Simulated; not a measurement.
## BaO2 under changes of volume

One of the cells (16.328 Å³/atom); the others are scaled copies at fixed shape and fractional positions:

```
Ba O
1.0
    -1.90080    1.90080    3.38930
     1.90080   -1.90080    3.38930
     1.90080    1.90080   -3.38930
Ba O
1 2
Cartesian
  0.0000 0.0000 0.0000
  0.0000 0.0000 4.1302
  0.0000 0.0000 2.6484
```

- Program: an electronic-structure code
- Functional: PBEsol
- Potentials or basis: built-in PAW
- Cutoff: 420 eV (not typed: the program's choice for these potentials)
- k mesh: 10 × 10 × 10
- Occupations: fermi-dirac, width 0.05 eV
- Spin: no spin polarisation

```tsv
volume (Å³/atom)	energy over the lowest point (meV/atom)	pressure (GPa)	gap on the mesh (eV)	largest force (eV/Å)
15.348	?	?	?	?
15.674	2.00	2.0	2.03	0.106
16.001	0.00	0.0	2.07	0.086
16.328	1.79	-1.8	2.10	0.265
16.654	7.03	-3.3	2.14	0.433
16.981	15.26	-4.7	2.17	0.589
17.307	26.18	-6.0	2.19	0.736
```

Task: What does the run at 15.348 Å³/atom give?

Result: Energy over the lowest point 8.33 meV/atom; pressure 4.2 GPa; gap on the mesh 1.99 eV; largest force 0.311 eV/Å.

Worked out: A Birch-Murnaghan fit of order 3 (a polynomial in V^(-2/3)) to the other rows has its minimum at 16.00 Å³/atom with B0 = V·E''(V) = 92 GPa and B' = 4.7 at fixed shape and positions, which overstates the stiffness. It gives 8.30 meV/atom at 15.348 Å³/atom, against the run's 8.33, and -dE/dV = 4.2 GPa, against 4.2. A straight line through the other rows of the gap, of slope 1.65 eV per unit of ln V (its deformation potential), extrapolates to 2.00 eV, against the run's 1.99.

Energies are extrapolated to zero smearing.

Caveats: spin-orbit coupling is left out, which moves the levels of the heavy elements; the PAW data sets come from PBE, with cores solved anew for the run's functional, which leaves a small shift of forces and pressure.

A mesh can miss the band edges.

Cost: 7 timed runs behind this (PBEsol single point; inputs of 3 atoms) needed 2.3 to 3.5 s of wall time each (median 2.5 s), on 2 threads of AMD EPYC 7R43 (Zen 3). Launch command: `dft run input.yaml --threads 2 --pin off --max-ram 5632MiB --backend cpu --events-out ev --progress --plain --runs-dir out`. The hosts were shared, and the program was a development build.
